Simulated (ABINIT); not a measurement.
# InAs (P6_3mc) in ABINIT: further runs

Aim: see how the results for InAs move with the level of theory and the settings. Levels: PBEsol, LDA. Tasks: single point.

Everything below comes from runs of ABINIT 10.8.3 (patched build). Logs are shortened: lines on timing, memory, paths and dates and some standing lists are left out, and cuts for length are marked. The log counts tension as positive stress, the text compression.

**1. The structure**

The structure is hexagonal, space group P6_3mc (No. 186). Conventional cell: a = 4.311 Å, b = 4.311 Å, c = 7.089 Å, α = 90.00°, β = 90.00°, γ = 120.00°. Around In (site symmetry 3m) lie 4 As at 2.64 to 2.65 Å. Around As (site symmetry 3m) lie 4 In at 2.64 to 2.65 Å.

Measurements of this composition are mostly on another form, of space group No. 216.

**2. Single point, PBEsol**

The input, run.abi:

```
# Pseudopotentials
pp_dirpath "./"
pseudos "In.upf, As.upf"

# Structure
acell 3*1.0
rprim
     8.1473646477     0.0000000000     0.0000000000
    -4.0736823240     7.0558247588     0.0000000000
     0.0000000000     0.0000000000    13.3958633024
ntypat 2
znucl 49 33
natom 4
typat 1 1 2 2
xred
     0.3333333333     0.6666666667     0.0005881400
     0.6666666667     0.3333333333     0.5005881400
     0.3333333333     0.6666666667     0.3749118600
     0.6666666667     0.3333333333     0.8749118600

# Plane-wave basis
ecut 38.0

# k points
kptopt 1
ngkpt 5 5 3
nshiftk 1
shiftk 0.0 0.0 0.0

# Exchange and correlation
ixc -116133

# Bands and occupations
nband 34
occopt 3
tsmear 0.05 eV

# SCF cycle
nstep 100
tolvrs 1.0e-10

# Output
iomode 3
prtwf 0
prtden 0
prteig 0
prtebands 0
enunit 1
prtvol 2
```

Potentials or basis: PseudoDojo NC SR PBEsol v0.4.1 standard.

Run with:

```bash
$ abinit run.abi > log 2>&1
```

run.abo:

```text
.Version 10.8.3 of ABINIT
 Symmetries : space group P6_3 m c (#186); Bravais hP (primitive hexag.)
================================================================================
 Values of the parameters that define the memory need of the present run
     intxc =       0    ionmov =       0      iscf =       7    lmnmax =       6
     lnmax =       6     mgfft =      80  mpssoang =       3    mqgrid =    3718
     natom =       4  nloc_mem =       1    nspden =       1   nspinor =       1
    nsppol =       1      nsym =      12    n1xccc =    2501    ntypat =       2
    occopt =       3   xclevel =       2
       mpw =        8632          nfft =      184320          nkpt =          10
================================================================================
================================================================================

--------------------------------------------------------------------------------
------------- Echo of variables that govern the present computation ------------
--------------------------------------------------------------------------------
 -outvars: echo values of preprocessed input variables --------
            acell      1.0000000000E+00  1.0000000000E+00  1.0000000000E+00 Bohr
              amu      1.14820000E+02  7.49215900E+01
             ecut      3.80000000E+01 Hartree
           enunit           1
              ixc     -116133
         kptrlatt        5    0    0      0    5    0      0    0    3
          kptrlen      4.01875899E+01
            natom           4
            nband          34
            ngfft          48      48      80
             nkpt          10
            nstep         100
             nsym          12
           ntypat           2
           occopt           3
           prtden           0
        prtebands           0
           prteig           0
           prtvol           2
            prtwf           0
            rprim      8.1473646477E+00  0.0000000000E+00  0.0000000000E+00
                      -4.0736823240E+00  7.0558247588E+00  0.0000000000E+00
                       0.0000000000E+00  0.0000000000E+00  1.3395863302E+01
          spgroup         186
           tolvrs      1.00000000E-10
           tsmear      1.83746611E-03 Hartree
            typat      1  1  2  2
           xangst     -5.2917809539E-11  2.4891877760E+00  4.1691983482E-03
                       2.1556998488E+00  1.2445938880E+00  3.5485619859E+00
                      -5.2917809539E-11  2.4891877760E+00  2.6576697851E+00
                       2.1556998488E+00  1.2445938880E+00  6.2020625727E+00
            xcart     -1.0000016721E-10  4.7038831725E+00  7.8786430427E-03
                       4.0736823238E+00  2.3519415863E+00  6.7058102942E+00
                      -1.0000016721E-10  4.7038831725E+00  5.0222680270E+00
                       4.0736823238E+00  2.3519415863E+00  1.1720199678E+01
             xred      3.3333333333E-01  6.6666666667E-01  5.8814000000E-04
                       6.6666666667E-01  3.3333333333E-01  5.0058814000E-01
                       3.3333333333E-01  6.6666666667E-01  3.7491186000E-01
                       6.6666666667E-01  3.3333333333E-01  8.7491186000E-01
            znucl       49.00000   33.00000

================================================================================

 chkinp: Checking input parameters for consistency.

================================================================================
== DATASET  1 ==================================================================

--- !DatasetInfo
iteration_state: {dtset: 1, }
dimensions: {natom: 4, nkpt: 10, mband: 34, nsppol: 1, nspinor: 1, nspden: 1, mpw: 8632, }
cutoff_energies: {ecut:  38.0, pawecutdg:  -1.0, }
electrons: {nelect:   5.60000000E+01, charge:   0.00000000E+00, occopt:   3.00000000E+00, tsmear:   1.83746611E-03, }
meta: {optdriver: 0, ionmov: 0, optcell: 0, iscf: 7, paral_kgb: 0, }
...

 Real(R)+Recip(G) space primitive vectors, cartesian coordinates (Bohr,Bohr^-1):
[... 152 lines left out ...]
  5.11E-17 4.41E-17 3.21E-16 3.36E-16 3.28E-16 5.03E-16 4.35E-16 3.28E-16
  2.95E-16 2.95E-16 2.36E-16 1.99E-16 2.46E-15 4.72E-15 3.74E-15 3.38E-15
  5.81E-15 6.52E-15 8.09E-15 1.35E-14 5.83E-14 3.57E-14 2.20E-13 1.53E-13
  2.46E-11 1.85E-03
 reduced coordinates (array xred) for    4 atoms
       0.333333333333      0.666666666667      0.000588140000
       0.666666666667      0.333333333333      0.500588140000
       0.333333333333      0.666666666667      0.374911860000
       0.666666666667      0.333333333333      0.874911860000
 rms dE/dt=  2.6264E-03; max dE/dt=  4.5317E-03; dE/dt below (all hartree)
    1       0.000000000000     -0.000000000000     -0.004566263267
    2       0.000000000000      0.000000000000     -0.004566263267
    3       0.000000000000      0.000000000000      0.004531699652
    4       0.000000000000     -0.000000000000      0.004531699652

 cartesian coordinates (angstrom) at end:
    1     -0.00000000005292     2.48918777596605     0.00416919834819
    2      2.15569984875088     1.24459388798302     3.54856198594458
    3     -0.00000000005292     2.48918777596605     2.65766978513669
    4      2.15569984875088     1.24459388798302     6.20206257273307

 cartesian forces (hartree/bohr) at end:
    1     -0.00000000000000     0.00000000000000     0.00033958105997
    2     -0.00000000000000    -0.00000000000000     0.00033958105997
    3      0.00000000000000    -0.00000000000000    -0.00033958105997
    4      0.00000000000000     0.00000000000000    -0.00033958105997
 frms,max,avg= 1.9605722E-04 3.3958106E-04   0.000E+00  0.000E+00  1.290E-06 h/b

 cartesian forces (eV/Angstrom) at end:
    1     -0.00000000000000     0.00000000000000     0.01746196019117
    2     -0.00000000000000    -0.00000000000000     0.01746196019117
    3      0.00000000000000    -0.00000000000000    -0.01746196019117
    4      0.00000000000000     0.00000000000000    -0.01746196019117
 frms,max,avg= 1.0081667E-02 1.7461960E-02   0.000E+00  0.000E+00  6.634E-05 e/A
 length scales=  1.000000000000  1.000000000000  1.000000000000 bohr
              =  0.529177210544  0.529177210544  0.529177210544 angstroms
 Fermi (or HOMO) energy (eV) =   3.79444   Average Vxc (eV)=  -9.58703
 Eigenvalues (   eV  ) for nkpt=  10  k points:
 kpt#   1, nband= 34, wtk=  0.01333, kpt=  0.0000  0.0000  0.0000 (reduced coord)
 -31.27989  -31.27988  -31.27601  -31.27601  -31.27592  -31.27592  -31.26877  -31.26877
 -31.26853  -31.26853  -10.70685  -10.59710  -10.59305  -10.59305  -10.57505  -10.57505
 -10.49457  -10.49457  -10.47395  -10.47395   -7.96638   -6.58744   -1.92732    2.76881
   2.76881    3.34572    3.68190    3.78383    3.78383    4.36677    7.47598    7.47598
   7.76625    9.01811
 kpt#   2, nband= 34, wtk=  0.08000, kpt=  0.2000  0.0000  0.0000 (reduced coord)
 -31.27989  -31.27977  -31.27615  -31.27610  -31.27607  -31.27592  -31.26871  -31.26866
 -31.26860  -31.26846  -10.72605  -10.63581  -10.58523  -10.58111  -10.55917  -10.55874
 -10.49980  -10.49283  -10.48198  -10.47104   -7.62498   -6.36465   -1.80581    0.92619
   1.18548    2.23149    3.22043    3.40040    5.30771    5.65773    7.40701    8.00459
   8.06547    9.26292
 kpt#   3, nband= 34, wtk=  0.08000, kpt=  0.4000  0.0000  0.0000 (reduced coord)
 -31.27979  -31.27979  -31.27620  -31.27614  -31.27611  -31.27587  -31.26872  -31.26865
 -31.26850  -31.26829  -10.75361  -10.70075  -10.56980  -10.56785  -10.53584  -10.53251
 -10.50812  -10.49311  -10.48210  -10.46508   -6.83375   -6.05013   -1.97398   -0.87898
   0.29277    1.60551    2.13615    2.86849    5.37286    5.74392    7.39978    8.35942
[... 28 lines left out ...]
 -10.50038  -10.49164  -10.47897  -10.47057   -6.66396   -6.27514   -1.87918   -1.35600
   1.13813    1.86110    2.38646    2.47555    4.90697    5.55754    7.01777    7.61219
   9.21297    9.75512
 kpt#   9, nband= 34, wtk=  0.16000, kpt=  0.2000  0.2000  0.3333 (reduced coord)
 -31.27974  -31.27973  -31.27612  -31.27611  -31.27599  -31.27597  -31.26862  -31.26860
 -31.26846  -31.26844  -10.72900  -10.70023  -10.56579  -10.56522  -10.54988  -10.54786
 -10.49559  -10.49498  -10.48096  -10.47604   -6.84265   -6.37227   -1.57481   -0.88817
   1.24732    1.31435    1.97248    2.58056    5.71664    6.83401    7.55927    7.89330
   8.61006    8.61413
 kpt#  10, nband= 34, wtk=  0.16000, kpt=  0.4000  0.2000  0.3333 (reduced coord)
 -31.27974  -31.27968  -31.27619  -31.27614  -31.27607  -31.27598  -31.26867  -31.26859
 -31.26850  -31.26843  -10.73894  -10.72533  -10.56156  -10.55423  -10.54555  -10.54139
 -10.49672  -10.48980  -10.48282  -10.47618   -6.33437   -6.14789   -1.96297   -1.71133
   0.64644    1.36904    1.73197    2.29275    5.74159    6.44243    7.63372    7.73269
   8.50659   10.03732
 Total charge density [el/Bohr^3]
)     Maximum=    2.4067E+00  at reduced coord.    0.6667    0.3333    0.9250
)Next maximum=    2.4067E+00  at reduced coord.    0.3333    0.6667    0.4250
)     Minimum=    1.2474E-04  at reduced coord.    0.3333    0.6667    0.3750
)Next minimum=    1.2474E-04  at reduced coord.    0.6667    0.3333    0.8750
   Integrated=    5.6000E+01

--- !EnergyTerms
iteration_state     : {dtset: 1, }
comment             : Components of total free energy in Hartree
kinetic             :  2.35838410292236E+02
hartree             :  1.06080503816420E+02
xc                  : -8.66797085623983E+01
Ewald energy        : -1.83252608159164E+02
psp_core            :  7.84957333387146E+00
local_psp           : -2.90439107084354E+02
non_local_psp       : -1.33883168917366E+02
internal            : -3.44486105280755E+02
'-kT*entropy'       : -8.66921176379505E-05
total_energy        : -3.44486191972873E+02
total_energy_eV     : -9.37394682618099E+03
band_energy         : -3.13274721441286E+01
...

 Cartesian components of stress tensor (hartree/bohr^3)
  sigma(1 1)=  3.40117597E-05  sigma(3 2)=  0.00000000E+00
  sigma(2 2)=  3.40117597E-05  sigma(3 1)=  0.00000000E+00
  sigma(3 3)=  4.15510673E-05  sigma(2 1)=  2.17421838E-13

-Cartesian components of stress tensor (GPa)         [Pressure= -1.0746E+00 GPa]
- sigma(1 1)=  1.00066052E+00  sigma(3 2)=  0.00000000E+00
- sigma(2 2)=  1.00066052E+00  sigma(3 1)=  0.00000000E+00
- sigma(3 3)=  1.22247461E+00  sigma(2 1)=  6.39677131E-09

== END DATASET(S) ==============================================================
================================================================================

 -outvars: echo values of variables after computation  --------
            acell      1.0000000000E+00  1.0000000000E+00  1.0000000000E+00 Bohr
           etotal     -3.4448619197E+02
            fcart     -3.9659134058E-28  1.2211846253E-27  3.3958105997E-04
                      -3.9659134058E-28 -3.3582577195E-27  3.3958105997E-04
                       3.9659134058E-28 -1.5264807815E-28 -3.3958105997E-04
                       3.9659134058E-28  2.2897211724E-27 -3.3958105997E-04
            rprim      8.1473646477E+00  0.0000000000E+00  0.0000000000E+00
                      -4.0736823240E+00  7.0558247588E+00  0.0000000000E+00
                       0.0000000000E+00  0.0000000000E+00  1.3395863302E+01
           strten      3.4011759703E-05  3.4011759713E-05  4.1551067323E-05
                       0.0000000000E+00  0.0000000000E+00  2.1742183776E-13
           xangst     -5.2917809539E-11  2.4891877760E+00  4.1691983482E-03
                       2.1556998488E+00  1.2445938880E+00  3.5485619859E+00
                      -5.2917809539E-11  2.4891877760E+00  2.6576697851E+00
                       2.1556998488E+00  1.2445938880E+00  6.2020625727E+00
             xred      3.3333333333E-01  6.6666666667E-01  5.8814000000E-04
                       6.6666666667E-01  3.3333333333E-01  5.0058814000E-01
                       3.3333333333E-01  6.6666666667E-01  3.7491186000E-01
                       6.6666666667E-01  3.3333333333E-01  8.7491186000E-01
 Calculation completed.
```

It took 2.5 min on 1 thread of Arm Neoverse V1, shared host; peak memory 0.15 GiB.

What came out:

```
Free energy                                           : -9373.9468 eV
Pressure                                              : -1.1 GPa
Largest force                                         : 0.017 eV/Å
Band gap on the k mesh                                : none (metal or under the smearing width)
Valence electrons inside the program's atomic spheres : In 9.89; As 12.35
```

Forces on the atoms (eV/Å):
```
In   0.000  0.000  0.017
In   0.000  0.000  0.017
As   0.000  0.000 -0.017
As   0.000  0.000 -0.017
```

Stress tensor (GPa, compression positive):
```
-1.00  0.00  0.00
 0.00 -1.00  0.00
 0.00  0.00 -1.22
```

Caveat: this crystal is a semiconductor, whose small gap the functional closes, so the metal is an error of the method.

[end of part 1 of 2]
